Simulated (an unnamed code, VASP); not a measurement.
## Ti24O47 (V_O hop (2.5 A)) in two plane-wave programs

One calculation is typed for both programs; each brings its own data sets. How far apart do they land? The unnamed-code run is a path of several images between two structures; VASP solves one of them, and the two are compared there.

Method: plane waves, with VASP 6.6.1 beside it; PBEsol, in the unnamed code.

### 1. Starting point

The cell holds 71 atoms: 24 Ti and 47 O. Its edges and angles: a = 8.427 Å, b = 10.660 Å, c = 9.558 Å, α = 90.0°, β = 90.0°, γ = 108.4°. It derives from TiO2 (TiO2 (I4_1/amd)). Nearest the centre at fractional (0.583, 0.458, 0.375): O48 at 0.90 Å, Ti21 at 1.67 Å, Ti6 at 1.76 Å, O64 at 2.59 Å, O40 at 2.62 Å, O68 at 2.64 Å, O34 at 2.68 Å, O58 at 2.69 Å. The cell carries charge +2.

### 2. The unnamed code: path of images, PBEsol

The unnamed code runs on its default PAW (the set named soft_2) files.

A single point takes one fixed geometry, so differences don't come from the geometry; what else differs is listed under the comparison.

Input file input.yaml:

```yaml
crystal:
  lattice:
    - [7.53758642, 3.76879321, 0.0]
    - [-7.53758642, 7.53758642, 0.0]
    - [0.0, 0.0, 9.55830747]
  atoms:
    - { symbol: Ti, position: [6.484e-05, -0.00027705, -0.00441423] }
    - { symbol: Ti, position: [0.01268333, 0.24432793, 0.50462403] }
    - { symbol: Ti, position: [0.33592434, 0.08165386, 0.50173176] }
    - { symbol: Ti, position: [0.32951574, 0.32856765, -0.00330499] }
    - { symbol: Ti, position: [0.66630776, 0.16655673, -0.00019848] }
    - { symbol: Ti, position: [0.69090578, 0.40494888, 0.50784817] }
    - { symbol: Ti, position: [0.1704873, 0.16274798, 0.24484827] }
    - { symbol: Ti, position: [0.16747254, 0.41665231, 0.75203678] }
    - { symbol: Ti, position: [0.49954462, -6.126e-05, 0.24753299] }
    - { symbol: Ti, position: [0.49909992, 0.24948222, 0.75087393] }
    - { symbol: Ti, position: [0.83153558, 0.0832319, 0.75009449] }
    - { symbol: Ti, position: [0.84322556, 0.32813159, 0.24816092] }
    - { symbol: O, position: [0.16867791, 0.16381665, 0.45442656] }
    - { symbol: O, position: [0.16485069, 0.41507526, 0.95800885] }
    - { symbol: O, position: [0.49993808, -8.545e-05, 0.45798434] }
    - { symbol: O, position: [0.50012311, 0.24927158, 0.95714732] }
    - { symbol: O, position: [0.83373946, 0.08507164, 0.95705606] }
    - { symbol: O, position: [0.84677321, 0.33411215, 0.45968476] }
    - { symbol: O, position: [-0.0003147, -0.00010074, 0.20425845] }
    - { symbol: O, position: [0.0023638, 0.24943268, 0.70610693] }
    - { symbol: O, position: [0.33372942, 0.08299738, 0.70601446] }
    - { symbol: O, position: [0.33236756, 0.33107663, 0.20270687] }
    - { symbol: O, position: [0.66257057, 0.17107756, 0.20933357] }
    - { symbol: O, position: [0.66883413, 0.41519404, 0.71088489] }
    - { symbol: O, position: [0.16767353, 0.16414156, 0.03937044] }
    - { symbol: O, position: [0.17947067, 0.41408042, 0.54365281] }
    - { symbol: O, position: [0.49986277, -0.00022774, 0.04426055] }
    - { symbol: O, position: [0.49826205, 0.25391911, 0.54263961] }
    - { symbol: O, position: [0.83375142, 0.08362026, 0.54248373] }
    - { symbol: O, position: [0.83338923, 0.33414682, 0.04623535] }
    - { symbol: O, position: [-0.00010181, -0.00014501, 0.79124259] }
    - { symbol: O, position: [0.000242, 0.24789481, 0.28983747] }
    - { symbol: O, position: [0.33195702, 0.08011581, 0.29131688] }
    - { symbol: O, position: [0.33362458, 0.33311582, 0.79190306] }
    - { symbol: O, position: [0.66666489, 0.16657038, 0.79253189] }
    - { symbol: O, position: [0.647386, 0.42655184, 0.31915169] }
    - { symbol: Ti, position: [-1.613e-05, 0.49977956, -0.00080584] }
    - { symbol: Ti, position: [-0.0128138, 0.75521643, 0.50461223] }
    - { symbol: Ti, position: [0.30892552, 0.59454493, 0.50774678] }
    - { symbol: Ti, position: [0.3337792, 0.83284974, -0.0001622] }
    - { symbol: Ti, position: [0.67039071, 0.67094036, -0.00338428] }
    - { symbol: Ti, position: [0.66399169, 0.9178788, 0.50175284] }
    - { symbol: Ti, position: [0.15575138, 0.67185848, 0.248071] }
    - { symbol: Ti, position: [0.16774925, 0.9165302, 0.75011688] }
    - { symbol: Ti, position: [0.50029315, 0.49966649, 0.23020662] }
    - { symbol: Ti, position: [0.50017482, 0.7502534, 0.7508078] }
    - { symbol: Ti, position: [0.83199168, 0.58299594, 0.75207609] }
    - { symbol: Ti, position: [0.82857078, 0.83717523, 0.24473936] }
    - { symbol: O, position: [0.15283612, 0.66527531, 0.4592424] }
    - { symbol: O, position: [0.16572415, 0.91441289, 0.95713855] }
    - { symbol: O, position: [0.49929221, 0.75008548, 0.95724135] }
    - { symbol: O, position: [0.83474715, 0.58448726, 0.95807632] }
    - { symbol: O, position: [0.83099239, 0.83568414, 0.45445656] }
    - { symbol: O, position: [-0.00019295, 0.49986557, 0.21095005] }
    - { symbol: O, position: [-0.00292368, 0.75026496, 0.70603089] }
    - { symbol: O, position: [0.33081143, 0.58444117, 0.71081823] }
    - { symbol: O, position: [0.33694597, 0.82855611, 0.20939323] }
    - { symbol: O, position: [0.66764501, 0.66835223, 0.20273608] }
    - { symbol: O, position: [0.66566448, 0.9167231, 0.7060983] }
    - { symbol: O, position: [0.16633641, 0.6654374, 0.04611024] }
    - { symbol: O, position: [0.16622904, 0.91573905, 0.54247835] }
    - { symbol: O, position: [0.49984702, 0.49979568, 0.03660513] }
    - { symbol: O, position: [0.50149675, 0.74570468, 0.54274864] }
    - { symbol: O, position: [0.82031418, 0.5854195, 0.54359867] }
    - { symbol: O, position: [0.8317461, 0.83558612, 0.03937592] }
    - { symbol: O, position: [-7.516e-05, 0.49992469, 0.79266578] }
    - { symbol: O, position: [-0.0005824, 0.75206609, 0.28962644] }
    - { symbol: O, position: [0.35358877, 0.57234545, 0.31984932] }
    - { symbol: O, position: [0.3330674, 0.83318384, 0.79264205] }
    - { symbol: O, position: [0.66614103, 0.66666514, 0.79194591] }
    - { symbol: O, position: [0.66742569, 0.91940749, 0.29139431] }
total_charge: 2
basis:
  ecutwfc: 420
  xc_grid: 2
hamiltonian:
  xc: pbesol
kpoints:
  mp_grid: { grid: [1, 1, 1], shift: [0.25, 0.25, 0.25] }
scf:
  occupations: { method: fixed }
  max_iter: 120
output:
  forces: true
neb:
  images: 3
  f_tol: 0.04
  climbing: true
  initial_path: idpp
  max_iterations: 45
  order_check: false
  final_atoms:
    - { symbol: Ti, position: [-0.00208081, -0.00047209, -0.00061186] }
    - { symbol: Ti, position: [0.01074343, 0.24445607, 0.50122817] }
    - { symbol: Ti, position: [0.33780415, 0.07890422, 0.50459309] }
    - { symbol: Ti, position: [0.3338391, 0.33299512, -0.00272238] }
    - { symbol: Ti, position: [0.66565781, 0.16572382, -0.00138976] }
    - { symbol: Ti, position: [0.66603075, 0.41640099, 0.51920756] }
    - { symbol: Ti, position: [0.17914293, 0.16069119, 0.24482159] }
    - { symbol: Ti, position: [0.16614963, 0.41651622, 0.75033195] }
    - { symbol: Ti, position: [0.50224019, -0.00205412, 0.24759647] }
    - { symbol: Ti, position: [0.49579992, 0.24536798, 0.752781] }
    - { symbol: Ti, position: [0.8324167, 0.08348414, 0.7494251] }
    - { symbol: Ti, position: [0.85717001, 0.32127163, 0.24168734] }
    - { symbol: O, position: [0.16711075, 0.16420918, 0.45959358] }
    - { symbol: O, position: [0.16620789, 0.41627974, 0.95659467] }
    - { symbol: O, position: [0.49905655, -0.00325697, 0.457888] }
    - { symbol: O, position: [0.49978107, 0.24932988, 0.95736715] }
    - { symbol: O, position: [0.83271289, 0.08264106, 0.95679324] }
    - { symbol: O, position: [0.81293181, 0.34367694, 0.42964438] }
    - { symbol: O, position: [5.943e-05, 7.812e-05, 0.20686718] }
    - { symbol: O, position: [-0.00014086, 0.25086815, 0.70320969] }
    - { symbol: O, position: [0.33462235, 0.08057949, 0.70992468] }
    - { symbol: O, position: [0.34614118, 0.33039229, 0.20583855] }
    - { symbol: O, position: [0.66438414, 0.17039047, 0.20662982] }
    - { symbol: O, position: [0.66602796, 0.41658206, 0.71265946] }
    - { symbol: O, position: [0.16870583, 0.1659212, 0.04336211] }
    - { symbol: O, position: [0.1665833, 0.41627375, 0.53832494] }
    - { symbol: O, position: [0.50036078, -0.00076848, 0.04324611] }
    - { symbol: O, position: [0.49877779, 0.2477923, 0.54649814] }
    - { symbol: O, position: [0.82962899, 0.08749597, 0.54003749] }
    - { symbol: O, position: [0.83531268, 0.33145432, 0.03855405] }
    - { symbol: O, position: [0.00049507, 0.00188786, 0.79226606] }
    - { symbol: O, position: [0.01319756, 0.25048297, 0.29006119] }
    - { symbol: O, position: [0.33507725, 0.08009447, 0.29483901] }
    - { symbol: O, position: [0.33124964, 0.3315328, 0.79130531] }
    - { symbol: O, position: [0.66714124, 0.16640372, 0.79208841] }
    - { symbol: O, position: [0.51886435, 0.48975163, 0.43043288] }
    - { symbol: Ti, position: [-0.0018605, 0.49934863, -0.00263548] }
    - { symbol: Ti, position: [-0.00390489, 0.75327468, 0.50450777] }
    - { symbol: Ti, position: [0.32349413, 0.58788822, 0.50118178] }
    - { symbol: Ti, position: [0.33415538, 0.83273584, -0.00064054] }
    - { symbol: Ti, position: [0.66654288, 0.66649233, -0.00149543] }
    - { symbol: Ti, position: [0.66700913, 0.91619886, 0.50178274] }
    - { symbol: Ti, position: [0.15346271, 0.67144361, 0.24479855] }
    - { symbol: Ti, position: [0.16613033, 0.91667816, 0.75390793] }
    - { symbol: Ti, position: [0.47527455, 0.51086593, 0.24159637] }
    - { symbol: Ti, position: [0.49987995, 0.74978715, 0.74956744] }
    - { symbol: Ti, position: [0.83673086, 0.58785377, 0.75260357] }
    - { symbol: Ti, position: [0.83031007, 0.83414176, 0.24759197] }
    - { symbol: O, position: [0.16640312, 0.66821862, 0.45940892] }
    - { symbol: O, position: [0.1662279, 0.91633248, 0.95817543] }
    - { symbol: O, position: [0.49910432, 0.7492403, 0.95682384] }
    - { symbol: O, position: [0.83191644, 0.58250366, 0.95742145] }
    - { symbol: O, position: [0.83444253, 0.83589809, 0.45801671] }
    - { symbol: O, position: [-0.01338112, 0.50179592, 0.20568157] }
    - { symbol: O, position: [-0.00146963, 0.75214073, 0.70997252] }
    - { symbol: O, position: [0.33304141, 0.58194088, 0.70301115] }
    - { symbol: O, position: [0.33252751, 0.8321637, 0.20689216] }
    - { symbol: O, position: [0.66786108, 0.6619792, 0.20671704] }
    - { symbol: O, position: [0.66608811, 0.91655884, 0.70507645] }
    - { symbol: O, position: [0.16331062, 0.66667661, 0.04322938] }
    - { symbol: O, position: [0.16671474, 0.91624304, 0.54510612] }
    - { symbol: O, position: [0.4970525, 0.5007994, 0.03847484] }
    - { symbol: O, position: [0.50381935, 0.74505484, 0.54000697] }
    - { symbol: O, position: [0.83419134, 0.58498863, 0.54662353] }
    - { symbol: O, position: [0.83229606, 0.83293576, 0.04328561] }
    - { symbol: O, position: [0.00130628, 0.50120384, 0.79124454] }
    - { symbol: O, position: [-0.00255958, 0.75190327, 0.29489007] }
    - { symbol: O, position: [0.31926938, 0.58157793, 0.28948131] }
    - { symbol: O, position: [0.33234204, 0.83103561, 0.79234507] }
    - { symbol: O, position: [0.66639626, 0.6673572, 0.79218835] }
    - { symbol: O, position: [0.66647144, 0.91615684, 0.2913301] }
```

Command:

```console
$ dft run input.yaml --threads 32 --pin off --max-ram 84787MiB --backend cuda --events-out ev --progress --plain --runs-dir out --max-vram 78GiB
```

Numbers of over 12 decimals in the logs are rounded to 6 here.

Output:

```text
Warning: neb: disabling space-group detection — the band's intermediate images generally break the endpoint symmetry, so the full k-mesh is solved, and no spatial operation symmetrises the density, except that a semilocal band can use its path's symmetry ahead of convergence
Engine: dft, aarch64-unknown-linux-gnu
Pseudopotentials: kind: paw
Pseudopotential: Ti, paw, valence charge 12, recommended cutoff 420 eV (normal), Ti.paw
Pseudopotential: O, paw, valence charge 6, recommended cutoff 420 eV (normal), O.paw
Functional definition: PBEsol
  exchange = pbesol_x
  correlation = pbesol_c
parallel-image band execution: 3 concurrent image workers
NEB image 0
[...]
Crystal: 71 atoms, lattice volume = 814.586 Å³
Basis set: ecut = 420 eV, 15877 PW (Γ), exchange–correlation on 120×144×128 points (8 copies of the dense FFT grid, shifted against one another)
Bands: 355, of which v1, the nominal top of the filled ones, is band 284 counted from 1 (283 counted from 0)
Symmetry: 1 space group operations
k-points: 1
Non-local potential: Ti, projectors of the file, l = 0: 3, l = 1: 2, l = 2: 3, l = 3: 1
Non-local potential: O, projectors of the file, l = 0: 2, l = 1: 2, l = 2: 1
PAW form: soft (Blöchl's): semilocal exchange-correlation on the pseudo side does not see the compensation charge
PAW frozen core: Ti, regenerated for the run's functional, and the local potential with it (the file was generated under x = pbe(κ = 0.804, μ = 0.219515), c = pbe(β = 0.066725))
PAW frozen core: O, regenerated for the run's functional, and the local potential with it (the file was generated under x = pbe(κ = 0.804, μ = 0.219515), c = pbe(β = 0.066725))
PAW one-centre angular grid: Ti, 590 points (default); XC on 64 Gauss nodes
PAW one-centre angular grid: O, 110 points (default); XC on 64 Gauss nodes
Initial density: superposition of atomic densities (neutral atoms scaled as one to the charged cell's electrons: chi_scale 0, normalization atom), corrected by the library's trained network
Initial wavefunctions: pseudopotential atomic-orbital guess
[...]
Functional: x = pbesol(κ = 0.804, μ = 0.123457), c = pbesol(β = 0.046)
SCF iter   1: F=—  HF=-85853.623322 eV  |F-HF|=—  |Δ(HF+E_count)|=         —  Δρ=1.48e-2  dr2=1.75e0  ethr=1.77e-3  ⟨swp⟩=3.0  Hψ=1083  notcnv=0  defer=63
preconditioner: auto → Resta (q_TF=auto, 2.569 Å⁻¹)  ε∞=7.9  [insulator: Δε(μ)=2.639 eV  Ē_g=9.570 eV  n_scr=220 (ndim 8)  ℏωp=25.2 eV  f_vac=0.108  ε∞_Penn≈7.9]
SCF iter   2: F=—  HF=-85853.385887 eV  |F-HF|=—  |Δ(HF+E_count)|=   2.37e-1  Δρ=7.54e-3  dr2=3.83e-1  ethr=3.08e-4  ⟨swp⟩=2.0  Hψ=569  notcnv=0  defer=69
[...]
SCF iter  12: F=-85853.335280 eV  HF=-85853.335280 eV  |F-HF|=6.49e-9  |Δ(HF+E_count)|=   7.55e-8  Δρ=2.93e-6  dr2=8.74e-8  ethr=1.76e-11  ⟨swp⟩=2.0  Hψ=1111  notcnv=0
SCF 1 converged in 12 iterations: F = -85853.335280 eV  dr2 = 8.74e-8
  greatest PAW one-centre occupation: 0.999 electrons in one spin orbital (limit 2), on the Ti atom at site 8 (counted from 0), in its partial waves of l = 0
[...]
NSCF: frozen V_eff on 1 k-points
NEB image 4
[...]
preconditioner: auto → Resta (q_TF=auto, 2.569 Å⁻¹)  ε∞=8.0  [insulator: Δε(μ)=2.638 eV  Ē_g=9.569 eV  n_scr=220 (ndim 8)  ℏωp=25.2 eV  f_vac=0.108  ε∞_Penn≈8.0]
[...]
SCF 2 converged in 12 iterations: F = -85853.334966 eV  dr2 = 8.69e-8
  greatest PAW one-centre occupation: 0.999 electrons in one spin orbital (limit 2), on the Ti atom at site 41 (counted from 0), in its partial waves of l = 0
[...]
NSCF: frozen V_eff on 1 k-points
NEB end point (image 0): max|allowed force component| = 5.122e-3 eV/Å (the criterion of neb.relax_end_points is 1.000e-2)
NEB end point (image 4): max|allowed force component| = 1.546e-2 eV/Å (the criterion of neb.relax_end_points is 1.000e-2)
NEB image 1
[...]
SCF 3 converged in 12 iterations: F = -85853.099033 eV  dr2 = 8.79e-8
NEB image 2
[...]
SCF 4 converged in 12 iterations: F = -85852.928553 eV  dr2 = 5.79e-8
NEB image 3
[...]
SCF 5 converged in 12 iterations: F = -85853.107829 eV  dr2 = 8.27e-8
NEB iter   1: max|band force component| = 1.534e0 eV/Å  barrier→ = 0.4067 eV  barrier← = 0.4064 eV  Δτ_max = 0.0833 Å  (60 SCF iters)
NEB image 1
[...]
SCF 6 converged in 10 iterations: F = -85853.247525 eV  dr2 = 4.36e-8
[...]
SCF 7 converged in 10 iterations: F = -85853.177470 eV  dr2 = 7.54e-8
[...]
SCF 8 converged in 10 iterations: F = -85853.245870 eV  dr2 = 4.67e-8
[...]
SCF 9 converged in 10 iterations: F = -85853.305632 eV  dr2 = 3.55e-8
[...]
SCF 10 converged in 10 iterations: F = -85853.280012 eV  dr2 = 7.17e-8
[...]
SCF 11 converged in 10 iterations: F = -85853.305305 eV  dr2 = 4.42e-8
[...]
SCF 12 converged in 8 iterations: F = -85853.314238 eV  dr2 = 7.92e-8
[...]
SCF 13 converged in 9 iterations: F = -85853.292074 eV  dr2 = 2.39e-8
[...]
SCF 14 converged in 8 iterations: F = -85853.313934 eV  dr2 = 6.96e-8
[...]
SCF 15 converged in 8 iterations: F = -85853.317730 eV  dr2 = 8.76e-8
[...]
SCF 16 converged in 9 iterations: F = -85853.296700 eV  dr2 = 3.52e-8
[...]
SCF 17 converged in 9 iterations: F = -85853.317401 eV  dr2 = 3.03e-8
[...]
SCF 18 converged in 7 iterations: F = -85853.319730 eV  dr2 = 4.85e-8
[...]
SCF 19 converged in 7 iterations: F = -85853.299784 eV  dr2 = 8.82e-8
[...]
SCF 20 converged in 7 iterations: F = -85853.319640 eV  dr2 = 6.81e-8
[...]
SCF 21 converged in 7 iterations: F = -85853.300435 eV  dr2 = 6.14e-8
[...]
SCF converged after 7 iterations
[...]
- { symbol: O, position: [0.495621, -0.00573274, 0.458200] }
    - { symbol: O, position: [0.501312, 0.250094, 0.957656] }
    - { symbol: O, position: [0.833227, 0.083302, 0.957183] }
    - { symbol: O, position: [0.839107, 0.334891, 0.441679] }
    - { symbol: O, position: [0.00287422, -0.00144565, 0.204995] }
    - { symbol: O, position: [6.376931172966116e-5, 0.250711, 0.702879] }
    - { symbol: O, position: [0.332619, 0.081932, 0.709117] }
    - { symbol: O, position: [0.332061, 0.333040, 0.200109] }
    - { symbol: O, position: [0.664109, 0.172519, 0.208101] }
    - { symbol: O, position: [0.666855, 0.415721, 0.714317] }
    - { symbol: O, position: [0.171099, 0.163042, 0.038988] }
    - { symbol: O, position: [0.173783, 0.416376, 0.540315] }
    - { symbol: O, position: [0.500067, -0.000118592, 0.044127] }
    - { symbol: O, position: [0.505992, 0.245474, 0.547462] }
    - { symbol: O, position: [0.832034, 0.085022, 0.540729] }
    - { symbol: O, position: [0.837733, 0.331418, 0.039775] }
    - { symbol: O, position: [0.000739618, 0.00211955, 0.791774] }
    - { symbol: O, position: [0.00957017, 0.243712, 0.285406] }
    - { symbol: O, position: [0.338315, 0.082503, 0.293582] }
    - { symbol: O, position: [0.331862, 0.331842, 0.789612] }
    - { symbol: O, position: [0.666721, 0.165213, 0.792799] }
    - { symbol: O, position: [0.582997, 0.457762, 0.374645] }
    - { symbol: Ti, position: [-0.000819901, 0.499817, -0.00216124] }
    - { symbol: Ti, position: [-0.013367, 0.756073, 0.507305] }
    - { symbol: Ti, position: [0.307012, 0.596188, 0.508553] }
    - { symbol: Ti, position: [0.333922, 0.833374, -0.000207324] }
    - { symbol: Ti, position: [0.668433, 0.668788, -0.00283651] }
    - { symbol: Ti, position: [0.663398, 0.917243, 0.501785] }
    - { symbol: Ti, position: [0.155198, 0.670961, 0.246946] }
    - { symbol: Ti, position: [0.166719, 0.916595, 0.752341] }
    - { symbol: Ti, position: [0.478871, 0.509934, 0.233457] }
    - { symbol: Ti, position: [0.500016, 0.750273, 0.750920] }
    - { symbol: Ti, position: [0.833443, 0.585054, 0.753476] }
    - { symbol: Ti, position: [0.830585, 0.835388, 0.244739] }
    - { symbol: O, position: [0.156635, 0.672135, 0.463889] }
    - { symbol: O, position: [0.165291, 0.913977, 0.957577] }
[...]
- { symbol: O, position: [0.834320, 0.583012, 0.549226] }
    - { symbol: O, position: [0.833413, 0.834254, 0.040256] }
    - { symbol: O, position: [6.489891337385645e-5, 0.500388, 0.792792] }
    - { symbol: O, position: [-0.00494873, 0.749576, 0.293267] }
    - { symbol: O, position: [0.327347, 0.581175, 0.307628] }
    - { symbol: O, position: [0.333056, 0.833019, 0.792186] }
    - { symbol: O, position: [0.664969, 0.666238, 0.791695] }
    - { symbol: O, position: [0.670543, 0.921619, 0.291155] }
```

Elapsed: 9.6 s, on 1 × NVIDIA GB200 (shared by up to 2 runs) with 32 threads of Arm Neoverse V2, shared host; peak memory 1.9 GiB.

In the SCF lines HF is the Harris–Foulkes energy and dr2 the Hartree energy of the density residual, in eV; the loop may stop once dr2 is under the threshold and the program's other checks hold. Hψ counts applications of the Hamiltonian.

(Part 1 of 3 ends here.)

[Lines on the potential files, build, host, timing and source positions are cut from VASP's logs without a mark.]

[Logs are printed without paths, hosts, clocks, repeated set-up lines and the standing remarks that a program may print on its own settings, such as how far it seeks lower states.]

[Hosts, paths, dates, database ids (printed as entryN), source tags and the programs' standing remarks are cut or masked in the printed files.]

[VASP runs that did not converge can be left out without a line of their own.]
